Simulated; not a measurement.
The system is MnNi3.

```
CELL_PARAMETERS angstrom
3.59300 0.00000 0.00000
0.00000 3.59300 0.00000
0.00000 0.00000 3.59300
ATOMIC_POSITIONS crystal
Ni 0.50000 0.50000 0.00000
Ni 0.50000 0.00000 0.50000
Ni 0.00000 0.50000 0.50000
Mn 0.00000 0.00000 0.00000
```

Base run:

| Item | Value |
| --- | --- |
| Program | unnamed code |
| Functional | PBEsol |
| Potentials or basis | all-electron LAPW, scalar-relativistic |
| Cutoff | 296 eV |
| Density cutoff | 1182 eV |
| Basis error allowed | 0.001 eV/atom |
| k mesh | 7 × 7 × 7 |
| Occupations | fermi-dirac, width 0.05 eV |
| Spin | collinear spin, ferromagnetic start |
| Starting moments | [1.0, 1.0, 1.0, 4.0] μB |

Its results: pressure -13.0 GPa; net moment 4.82 μB per cell; site moments Ni +0.54; Mn +3.25 μB.

**Question.** The run is repeated on the same cell with these changes: functional from PBEsol to r2SCAN; basis error allowed from 0.001 eV/atom to 0.002 eV/atom. What comes out?

**Answer.** Pressure -6.3 GPa; net moment 5.65 μB per cell; site moments Ni +0.72; Mn +3.68 μB.

Not every run made on this cell is shown here.

Wall-clock times with 4 atoms in the input: PBEsol single point, 16 s on 4 threads of Arm Neoverse V1; r2SCAN band structure, 23 s on 4 threads of Arm Neoverse V2. The times give a sense of scale, and aren't a controlled comparison. The hosts were shared with other jobs. The program was a development build.
